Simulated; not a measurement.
Crystal: S.

```
S
1.0
     5.40900    3.12289    1.42667
    -5.40900    3.12289    1.42667
     0.00000   -6.24578    1.42667
S
6
Direct
  0.85170 0.08270 0.74910
  0.08270 0.74910 0.85170
  0.74910 0.85170 0.08270
  0.14830 0.91730 0.25090
  0.91730 0.25090 0.14830
  0.25090 0.14830 0.91730
```

This isn't the form of S at room conditions, which is orthorhombic, of S8 rings.

- Program: an electronic-structure code
- Task: relaxation of cell and atoms
- Functional: PBEsol
- Dispersion: D4
- Potentials or basis: built-in PAW
- Cutoff: 420 eV (not typed: the program's choice for these potentials)
- k mesh: 7 × 7 × 7
- Occupations: fermi-dirac, width 0.05 eV
- Spin: no spin polarisation

At the start: volume 24.10 Å³/atom.

Q: Where does the relaxation end?

A: It ends after 7 steps and the volume is 20.41 Å³/atom (-15.3 %); space group R-3 (No. 148, to 0.05 Å).

The path:
| step | energy change (eV) | largest force (eV/Å) | volume (Å³) |
| --- | --- | --- | --- |
| 1 | 0.0000 | 0.3082 | 144.59 |
| 2 | -0.1344 | 0.3162 | 126.69 |
| 3 | -0.1613 | 0.0555 | 123.23 |
| 4 | -0.1628 | 0.0222 | 123.34 |
| 5 | -0.1632 | 0.0111 | 122.24 |
| 6 | -0.1633 | 0.0015 | 122.46 |
| 7 | -0.1626 | 0.0013 | 122.46 |

Final structure:
```
S
1.0
     5.13494    2.96466    1.34069
    -5.13494    2.96466    1.34069
     0.00000   -5.92931    1.34069
S
6
Cartesian
  3.8871 -1.5745 2.2292
  -3.3071 -2.5791 2.2292
  -0.5800 4.1536 2.2292
  -3.8871 1.5745 1.7928
  3.3071 2.5791 1.7928
  0.5800 -4.1536 1.7928
```

Caveat: the volume moved by over 15 %; the plane-wave basis is chosen anew once the cell has moved, so the energies of steps on either side of that aren't comparable; the PAW data sets come from PBE, with cores solved anew for the run's functional, which leaves a small shift of forces and pressure.

Run time: the PBEsol+D4 cell relaxation behind this (6 atoms in its input) took 47 s of wall time on 2 threads of Arm Neoverse V1, with a peak memory of 0.51 GiB. The command was `dft run input.yaml --threads 2 --pin off --max-ram 5632MiB --backend cpu --events-out ev --progress --plain --runs-dir out`. The host was shared, so the time is rough. The program was a development build.
